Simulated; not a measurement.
# TiAu (P-6m2): a series of runs

One crystal, TiAu, is run at these levels: LDA; tasks: single point, equation of state.

Program: an electronic-structure code. These are calculated values, not measurements. Logs are shortened: lines on timing, memory, paths and dates and some standing lists are left out, and cuts for length are marked.

## 1. The crystal as given

It takes space group P-6m2 (No. 187, hexagonal). The conventional cell has a = 2.986 Å, b = 2.986 Å, c = 4.554 Å, α = 90.00°, β = 90.00°, γ = 120.00°. Around Au (site symmetry -6m2) lie 6 Ti at 2.86 Å and 6 Au at 2.99 Å. Ti (site symmetry -6m2) is surrounded by 6 Au at 2.86 Å and 6 Ti at 2.99 Å.

Measurements of this composition are mostly on another form, of space group No. 51.

## 2. Single point, LDA, 16.53 Å³/atom (volume scaled by 0.94)

Contents of input.yaml:

```yaml
crystal:
  lattice:
    - [2.9255103325, 0.0, 0.0]
    - [-1.4627551662, 2.533566267, 0.0]
    - [0.0, 0.0, 4.4610527716]
  atoms:
    - { symbol: Au, position: [0.3333333333, 0.6666666667, 0.5] }
    - { symbol: Ti, position: [0.0, 0.0, 0.0] }
hamiltonian:
  xc: lda
  pseudopotentials: { kind: paw }
kpoints:
  mp_grid: { grid: [10, 10, 6] }
scf:
  occupations: { method: fermi_dirac, width: 0.05 }
output:
  forces: true
  stress: true
  eigenvalues: true
```

Potentials or basis: built-in PAW.

Run with:

```bash
> dft run input.yaml --threads 2 --pin off --max-ram 5632MiB --backend cpu --events-out ev --progress --plain --runs-dir out
```

What it wrote:

```text
Warning: RAYON_NUM_THREADS=2 ignored (pool sized by the plan → 2); use --threads N
Engine: dft, aarch64-unknown-linux-gnu
Pseudopotentials: kind: paw
Pseudopotential: Au, paw, valence charge 19, recommended cutoff 420 eV (normal), Au.paw
Pseudopotential: Ti, paw, valence charge 12, recommended cutoff 420 eV (normal), Ti.paw
Functional definition: SPW92
  exchange = slater_x
  correlation = pw_c
Crystal: 2 atoms, lattice volume = 33.065 Å³
Basis set: ecut = 420 eV, 627 PW (Γ)
Bands: 20, of which v1, the nominal top of the filled ones, is band 16 counted from 1 (15 counted from 0)
Symmetry: 12 space group operations
Space group: P-6m2 (ITA 187), of the structure as read, at distance tolerance 3.2e-5 Å
k-points: 56 of 600 (time reversal used)
Non-local potential: Au, projectors of the file, l = 0: 3, l = 1: 2, l = 2: 2, l = 3: 1
Non-local potential: Ti, projectors of the file, l = 0: 3, l = 1: 2, l = 2: 3, l = 3: 1
PAW form: soft (Blöchl's): semilocal exchange-correlation on the pseudo side does not see the compensation charge
PAW frozen core: Au, regenerated for the run's functional, and the local potential with it (the file was generated under x = pbe(κ = 0.804, μ = 0.2195149727645171), c = pbe(β = 0.06672455060314922))
PAW frozen core: Ti, regenerated for the run's functional, and the local potential with it (the file was generated under x = pbe(κ = 0.804, μ = 0.2195149727645171), c = pbe(β = 0.06672455060314922))
PAW one-centre angular grid: Au, 590 points (default); XC on 64 Gauss nodes
PAW one-centre angular grid: Ti, 590 points (default); XC on 64 Gauss nodes
Initial density: superposition of atomic densities (neutral atoms: chi_scale 0, normalization atom), corrected by the library's trained network
Initial wavefunctions: pseudopotential atomic-orbital guess
Functional: x = slater, c = lda
SCF iter   1: F=—  HF=-15315.659632 eV  |F-HF|=—  |Δ(HF+E_count)|=         —  Δρ=8.93e-3  dr2=2.55e-2  ethr=1.77e-3  ⟨swp⟩=4.1  Hψ=4297  notcnv=0
preconditioner: auto → none  [metal: Δε(μ)=0.046 eV  Ē_g=6.312 eV  σ=0.050 eV  W_gap=0.23  n_scr=8 (ndim 8)  ℏωp=25.0 eV  f_vac=0.000  D(μ)=3.07/eV (n_scr^D=34)  sad-step TF]
SCF iter   2: F=—  HF=-15315.657958 eV  |F-HF|=—  |Δ(HF+E_count)|=   1.67e-3  Δρ=5.74e-3  dr2=1.60e-2  ethr=8.24e-5  ⟨swp⟩=1.0  Hψ=1570  notcnv=0
SCF iter   3: F=—  HF=-15315.655154 eV  |F-HF|=—  |Δ(HF+E_count)|=   2.80e-3  Δρ=9.46e-4  dr2=2.49e-4  ethr=5.16e-5  ⟨swp⟩=2.0  Hψ=1509  notcnv=0
SCF iter   4: F=—  HF=-15315.655095 eV  |F-HF|=—  |Δ(HF+E_count)|=   5.98e-5  Δρ=3.14e-4  dr2=3.60e-5  ethr=8.02e-7  ⟨swp⟩=2.1  Hψ=1950  notcnv=0
SCF iter   5: F=—  HF=-15315.655086 eV  |F-HF|=—  |Δ(HF+E_count)|=   8.15e-6  Δρ=5.97e-5  dr2=9.71e-7  ethr=1.16e-7  ⟨swp⟩=2.1  Hψ=1515  notcnv=0
SCF iter   6: F=-15315.655086 eV  HF=-15315.655086 eV  |F-HF|=2.45e-8  |Δ(HF+E_count)|=   1.38e-7  Δρ=1.25e-5  dr2=3.69e-8  ethr=3.23e-10  ⟨swp⟩=6.0  Hψ=4894  notcnv=0
SCF 1 converged in 6 iterations: F = -15315.655086 eV  dr2 = 3.69e-8
SCF converged after 6 iterations
Free energy (F): -15315.655086 eV
Harris-Foulkes:  -15315.655086 eV  (|F-HF|=2.45e-8)
Internal energy: -15315.629496 eV  (E = F + TS)
E sigma→0 (E₀):  -15315.642291 eV
Entropy (-TS):   -0.025590 eV (-12.795 meV/atom)
Fermi energy:    17.721018 eV
--- Per-component energies (eV) ---
  E_band       = -380.288649
  E_kinetic    = 878.210412
  E_local      = -2654.730913  (includes V_loc(G=0)·N_el)
  E_nonlocal   = 91.085527
  E_hartree    = 1120.383245
  E_xc         = -324.717950
  E_vxc        = -398.412831  (∫ρ·V_xc dr)
  E_paw        = -10421.194058  (= ΣΔE_a)
  E_vpaw       = -537.202994  (= ΣTr[D̂ρ^β])
  E_aug_tail   = 0.001393  (compensation charges beyond the density's cutoff)
  E_ewald      = -4005.515820
  E_core_change = 0.848668  (= ΣΔE_core)
  E_smearing   = -0.025590  (= −TS)
  E_closure    = 0.000000  (closes the sum)
  Σ components = -15315.655086   (vs F -15315.655086, Δ=0.00e0)
--- Forces (eV/Å), atoms counted from 1 ---
  atom   1  Au     0.00000000     0.00000000    -0.00000000
  atom   2  Ti     0.00000000     0.00000000    -0.00000000
  max |Σ_I F_I| component: 1.57e-16 eV/Å
--- Stress (GPa, compression-positive) ---
       -4.133814      -0.000000      -0.000000
       -0.000000      -4.133814       0.000000
       -0.000000       0.000000      -2.627671
  P = ⅓ Tr σ = -3.6318 GPa (-36.318 kbar)
--- Band table (eV; the first three rows and the last of 56) ---
  k-point 0: bands = ["-88.6263", "-40.0041", "-39.8156", "-39.8156", "-38.5822", "-15.2571", "-14.8311", "-14.8311", "8.6171", "11.2965", "12.7389", "12.7389", "13.8255", "13.8255", "16.7551", "17.8433", "18.5666", "18.5666", "20.0826", "20.0826"]
  k-point 1: bands = ["-88.6263", "-40.0066", "-39.8156", "-39.8156", "-38.5792", "-15.2619", "-14.8312", "-14.8312", "8.8048", "11.4171", "12.7207", "12.7207", "13.8181", "13.8181", "15.9410", "17.7251", "18.6273", "18.6273", "20.0949", "20.0949"]
  k-point 2: bands = ["-88.6263", "-40.0114", "-39.8156", "-39.8156", "-38.5733", "-15.2715", "-14.8313", "-14.8313", "9.2233", "11.8461", "12.6880", "12.6880", "13.7970", "13.7970", "14.2995", "17.5733", "18.7791", "18.7791", "20.0877", "20.0877"]
  k-point 55: bands = ["-88.6193", "-39.9855", "-39.9274", "-39.9010", "-38.4939", "-15.2189", "-15.1777", "-15.1247", "11.8713", "12.3056", "12.4374", "12.7094", "12.8977", "17.0246", "17.0542", "17.5786", "18.0809", "19.9917", "21.4482", "23.5210"]
```

Run time: 2.7 s. Hardware: 2 threads of Arm Neoverse N1, shared host; peak memory 0.33 GiB.

Results:

```
Free energy            : -15315.6551 eV
Pressure               : -3.6 GPa
Band gap on the k mesh : none (metal or under the smearing width)
```

Caveat: the PAW data sets come from PBE, with cores solved anew for the run's functional, which leaves a small shift of forces and pressure.

## 3. Single point, LDA, 16.88 Å³/atom (volume scaled by 0.96)

Changes to input.yaml since step 2:

```diff
@@ -2,5 +2,5 @@
   lattice:
-    - [2.9255103325, 0.0, 0.0]
-    - [-1.4627551662, 2.533566267, 0.0]
-    - [0.0, 0.0, 4.4610527716]
+    - [2.9461131967, 0.0, 0.0]
+    - [-1.4730565984, 2.5514088708, 0.0]
+    - [0.0, 0.0, 4.4924696713]
   atoms:
@@ -19 +19,5 @@
   eigenvalues: true
+  write_density: true
+  write_potential: true
+  elf: true
+  volumetric_format: npy
```

Potentials or basis: built-in PAW.

Run with:

```bash
> dft run input.yaml --threads 2 --pin off --max-ram 5632MiB --backend cpu --events-out ev --progress --plain --runs-dir out
```

Wall time 4 s (2 threads of Arm Neoverse N1, shared host); peak memory 0.34 GiB.

The run converged. Its results:

- Free energy: -15315.6326 eV
- Pressure: -6.5 GPa
- Band gap on the k mesh: none (metal or under the smearing width)

Caveat: the PAW data sets come from PBE, with cores solved anew for the run's functional, which leaves a small shift of forces and pressure.

## 4. Single point, LDA, 17.24 Å³/atom (volume scaled by 0.98)

Contents of input.yaml:

```yaml
crystal:
  lattice:
    - [2.9664318609, 0.0, 0.0]
    - [-1.4832159304, 2.5690053501, 0.0]
    - [0.0, 0.0, 4.5234531999]
  atoms:
    - { symbol: Au, position: [0.3333333333, 0.6666666667, 0.5] }
    - { symbol: Ti, position: [0.0, 0.0, 0.0] }
hamiltonian:
  xc: lda
  pseudopotentials: { kind: paw }
kpoints:
  mp_grid: { grid: [10, 10, 6] }
scf:
  occupations: { method: fermi_dirac, width: 0.05 }
output:
  forces: true
  stress: true
  eigenvalues: true
```

Run with:

```bash
> dft run input.yaml --threads 2 --pin off --max-ram 5632MiB --backend cpu --events-out ev --progress --plain --runs-dir out
```

Wall time 2.8 s (2 threads of Arm Neoverse N1, shared host); peak memory 0.33 GiB.

Results (log left out):

- Free energy: -15315.5981 eV
- Pressure: -9.1 GPa
- Band gap on the k mesh: none (metal or under the smearing width)

Caveat: the PAW data sets come from PBE, with cores solved anew for the run's functional, which leaves a small shift of forces and pressure.

## 5. Single point, LDA, 17.59 Å³/atom

Changes to input.yaml since step 4:

```diff
@@ -2,5 +2,5 @@
   lattice:
-    - [2.9664318609, 0.0, 0.0]
-    - [-1.4832159304, 2.5690053501, 0.0]
-    - [0.0, 0.0, 4.5234531999]
+    - [2.9864759274, 0.0, 0.0]
+    - [-1.4932379637, 2.5863640209, 0.0]
+    - [0.0, 0.0, 4.554018]
   atoms:
```

Run with:

```bash
> dft run input.yaml --threads 2 --pin off --max-ram 5632MiB --backend cpu --events-out ev --progress --plain --runs-dir out
```

It took 2.9 s on 2 threads of Arm Neoverse N1, shared host; peak memory 0.33 GiB.

The run converged. Its results:

```yaml
Free_energy: -15315.5530 eV
Pressure: -11.4 GPa
Band_gap_on_the_k_mesh: none (metal or under the smearing width)
```

Caveat: the PAW data sets come from PBE, with cores solved anew for the run's functional, which leaves a small shift of forces and pressure.

## 6. Single point, LDA, 17.94 Å³/atom (volume scaled by 1.02)

Changes to input.yaml since step 5:

```diff
@@ -2,5 +2,5 @@
   lattice:
-    - [2.9864759274, 0.0, 0.0]
-    - [-1.4932379637, 2.5863640209, 0.0]
-    - [0.0, 0.0, 4.554018]
+    - [3.0062544901, 0.0, 0.0]
+    - [-1.503127245, 2.6034927586, 0.0]
+    - [0.0, 0.0, 4.5841779385]
   atoms:
@@ -19 +19,5 @@
   eigenvalues: true
+  write_density: true
+  write_potential: true
+  elf: true
+  volumetric_format: npy
```

Potentials or basis: built-in PAW.

Run with:

```bash
> dft run input.yaml --threads 2 --pin off --max-ram 5632MiB --backend cpu --events-out ev --progress --plain --runs-dir out
```

Run time: 4.2 s. Hardware: 2 threads of Arm Neoverse N1, shared host; peak memory 0.34 GiB.

It converged, with:

```yaml
Free_energy: -15315.4987 eV
Pressure: -13.3 GPa
Band_gap_on_the_k_mesh: none (metal or under the smearing width)
```

Caveat: the PAW data sets come from PBE, with cores solved anew for the run's functional, which leaves a small shift of forces and pressure.

## 7. Single point, LDA, 18.29 Å³/atom (volume scaled by 1.04)

Contents of input.yaml:

```yaml
crystal:
  lattice:
    - [3.0257761701, 0.0, 0.0]
    - [-1.5128880851, 2.6203990295, 0.0]
    - [0.0, 0.0, 4.6139461619]
  atoms:
    - { symbol: Au, position: [0.3333333333, 0.6666666667, 0.5] }
    - { symbol: Ti, position: [0.0, 0.0, 0.0] }
hamiltonian:
  xc: lda
  pseudopotentials: { kind: paw }
kpoints:
  mp_grid: { grid: [10, 10, 6] }
scf:
  occupations: { method: fermi_dirac, width: 0.05 }
output:
  forces: true
  stress: true
  eigenvalues: true
```

Run with:

```bash
> dft run input.yaml --threads 2 --pin off --max-ram 5632MiB --backend cpu --events-out ev --progress --plain --runs-dir out
```

Wall time 3.9 s (2 threads of Arm Neoverse N1, shared host); peak memory 0.34 GiB.

The run converged. Its results:

| Quantity | Value |
| --- | --- |
| Free energy | -15315.4363 eV |
| Pressure | -15.1 GPa |
| Band gap on the k mesh | none (metal or under the smearing width) |

Caveat: the PAW data sets come from PBE, with cores solved anew for the run's functional, which leaves a small shift of forces and pressure.

## 8. Single point, LDA, 18.64 Å³/atom (volume scaled by 1.06)

Changes to input.yaml since step 7:

```diff
@@ -2,5 +2,5 @@
   lattice:
-    - [3.0257761701, 0.0, 0.0]
-    - [-1.5128880851, 2.6203990295, 0.0]
-    - [0.0, 0.0, 4.6139461619]
+    - [3.0450491494, 0.0, 0.0]
+    - [-1.5225245747, 2.6370899192, 0.0]
+    - [0.0, 0.0, 4.6433351463]
   atoms:
```

Run with:

```bash
> dft run input.yaml --threads 2 --pin off --max-ram 5632MiB --backend cpu --events-out ev --progress --plain --runs-dir out
```

Run time: 2.9 s. Hardware: 2 threads of Arm Neoverse N1, shared host; peak memory 0.34 GiB.

It converged, with:

```yaml
Free_energy: -15315.3668 eV
Pressure: -16.6 GPa
Band_gap_on_the_k_mesh: none (metal or under the smearing width)
```

Caveat: the PAW data sets come from PBE, with cores solved anew for the run's functional, which leaves a small shift of forces and pressure.

## 9. Equation of state, LDA

Potentials or basis: built-in PAW.

No new run: the results of the series are fitted here.

What came out:

| Item | Value |
| --- | --- |
| Equilibrium volume | 16.15 Å³/atom (rough: see the caveat) |
| Bulk modulus at fixed shape and positions | 165 GPa (rough) |

Energy against volume, from the lowest point:
| volume (Å³/atom) | energy (meV/atom) |
| --- | --- |
| 16.533 | 0.00 |
| 16.884 | 11.25 |
| 17.236 | 28.50 |
| 17.588 | 51.04 |
| 17.940 | 78.20 |
| 18.291 | 109.40 |
| 18.643 | 144.17 |

Caveat: the minimum lies near or beyond the end of the volumes run; the cell was scaled at fixed shape and fractional positions, which overstates the stiffness of a crystal with free parameters, most of all of layers and chains. The run has no spin-orbit coupling, so splittings on Au are missing.
